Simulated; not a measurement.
**CaF2 with Li replacing Ca: Gradients around a point defect**

Defect: Li replacing Ca, cell charge -1, 24 atoms; a supercell of CaF2 (fluorite type, Fm-3m) built from a computed structure from the Materials Project (it need not be an observed phase), with the ions relaxed around the defect (PBE).

Space group Fm-3m (No. 225); a = 11.0321 Å.

```csv
site,Wyckoff,site symmetry,x,y,z
Li,4a,m-3m,0.0000,0.0000,0.0000
Ca2,24d,m.mm,0.2500,0.2500,0.0000
Ca8,4b,m-3m,0.5000,0.5000,0.5000
F9,32f,.3m,0.3767,0.3767,0.3767
F12,32f,.3m,0.8718,0.6282,0.6282
```

One atom of each set is listed; the run and its k-mesh use a cell of 24 atoms with edges of 7.80, 7.80, 7.80 Å.

All values are calculated (DFT, PBE, plane waves and PAW, scalar-relativistic, 420 eV cutoff, Γ-centred 3×3×3 k-points, Fermi–Dirac smearing 0.01 eV, cell charge -1), not measured.

V_zz is the principal component of the electric field gradient with the largest magnitude, η = (V_xx − V_yy)/V_zz and C_Q = eQV_zz/h.

Moments used: Q(7Li) = -40.10 mb; Q(43Ca) = -40.80 mb. A dash for C_Q marks nuclei without such a moment.

(1) What gradients do the nuclei at and around the defect feel?

## Answers

(1) The run is not spin-polarised.

```csv
site,atoms alike,distance (Å),V_zz (10²¹ V/m²),η,C_Q (MHz)
Li,1,0.00,0.00,–,0
F12,8,2.45,-0.57,0.00,–
Ca2,6,3.90,0.77,0.57,-0.760
F9,8,4.58,-0.088,0.00,–
Ca8,1,5.52,0.00,–,0
```

In the pure host every site is cubic and has no gradient, so all of these come from the defect and its images.

The impurity has 8 F at 2.45 Å.

The defect repeats with the cell of 24 atoms, so it feels its images. Ca2, F9 and Ca8 lie about as near to a second image as to the first, so V_zz and η there (zeros too) aren't those beside a lone defect. The relaxation keeps the site symmetry m-3m of the start, so the impurity can't leave its site; a start off the site could end lower. A uniform background compensates the cell's charge.

The run behind this (24 atoms in its input) took 30 s on one thread of Arm Neoverse V2. Launch command: `dft run input.yaml --threads 1 --pin off --max-ram 2560MiB --backend cpu --events-out ev --progress --plain --runs-dir out`. The machine was shared with other jobs. The program was a development build.
